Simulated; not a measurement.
# NiSe: one candidate structure, part 3 of 3

Aim: relax NiSe from this start, structure listed in a database for this formula (R3m, No. 160), and see where it ends.

DFT PBE, scalar-relativistic, plane waves, PAW. The steps go on from the part before.

## (4) Changing settings: ecutrho_ratio 8

input.yaml reads:

```yaml
crystal:
  lattice:
    - [5.0090764894, 2.8919916596, 1.1138815011]
    - [-5.0090764894, 2.8919916596, 1.1138815011]
    - [0.0, -5.7839833191, 1.1138815012]
  atoms:
    - { symbol: Ni, position: [0.7367112323, 0.9930521537, 0.9930521537] }
    - { symbol: Ni, position: [0.9930521537, 0.9930521537, 0.7367112323] }
    - { symbol: Ni, position: [0.9930521537, 0.7367112323, 0.9930521537] }
    - { symbol: Se, position: [0.6144320684, 0.275377201, 0.275377201] }
    - { symbol: Se, position: [0.275377201, 0.275377201, 0.6144320684] }
    - { symbol: Se, position: [0.275377201, 0.6144320684, 0.275377201] }
basis:
  ecutwfc: 420
  ecutrho_ratio: 8
kpoints:
  mp_grid: { grid: [12, 12, 12] }
hamiltonian:
  xc: pbe
scf:
  occupations: { method: gaussian, width: 0.1 }
output:
  forces: true
  eigenvalues: true
  stress: true
```

Run with:

```sh
> dft run input.yaml --threads 4 --pin off --max-ram 8192MiB --backend cpu --events-out ev --progress --plain --runs-dir out
```

The program printed, cut to the lines that bear on the results:

```text
Warning: RAYON_NUM_THREADS=4 ignored (pool sized by the plan → 4); use --threads N
[...]
Pseudopotentials: kind: paw
Pseudopotential: Ni, paw, valence charge 18, recommended cutoff 420 eV (normal), Ni.paw
Pseudopotential: Se, paw, valence charge 16, recommended cutoff 420 eV (normal), Se.paw
Functional definition: PBE
[...]
Crystal: 6 atoms, lattice volume = 96.816 Å³
[...]
  atom   3  Ni     0.00222547    -0.00128488     0.00023409
  atom   4  Se     0.00359641     0.00207639    -0.00025486
  atom   5  Se     0.00000000    -0.00415278    -0.00025486
  atom   6  Se    -0.00359641     0.00207639    -0.00025486
[...]
--- Stress (GPa, compression-positive) ---
       -0.019637       0.000000      -0.000000
        0.000000      -0.019637       0.000000
       -0.000000       0.000000      -0.018840
  P = ⅓ Tr σ = -0.0194 GPa (-0.194 kbar)
--- Band table (eV; the first three rows and the last of 189) ---
[...]
```

It took 42 s on 4 threads of AMD EPYC (Zen 3), shared host; peak memory 1.2 GiB.

| run | ending | energy change | pressure (GPa) | gap (eV) | force (eV/Å) | cycles | time |
| --- | --- | --- | --- | --- | --- | --- | --- |
| step 3 | converged | 0 | 0.0 | 0.00 | 0.00 | - | 5.3 min |
| variant | converged | 0.0 meV/atom | 0.0 | 0.00 | 0.00 | 7 | 42 s |

Changing the numerical grids hardly moves the energy: 0.0 meV/atom.

## (5) Results

What follows sums up all 3 parts. Changes of volume or cell count from the first structure of part 1.

Formation energies count from the elements, computed with the same settings in runs not shown here.

| quantity | value |
| --- | --- |
| cell (conventional) | a = 10.018 Å, b = 10.018 Å, c = 3.342 Å, α = 90.00°, β = 90.00°, γ = 120.00° |
| space group | R3m (No. 160) |
| volume | 16.14 Å³/atom |
| gap on the mesh | none (metal) |
| formation energy from the elements | -0.284 eV/atom |

The space group stayed R3m, and from the first guess the volume went from 15.78 to 16.14 Å³/atom. With -0.28 eV/atom it lies under the elements, which doesn't yet make it stable against other compounds of them. A spin-polarised run here lost its starting moments, which speaks against magnetism, though one start doesn't rule it out.
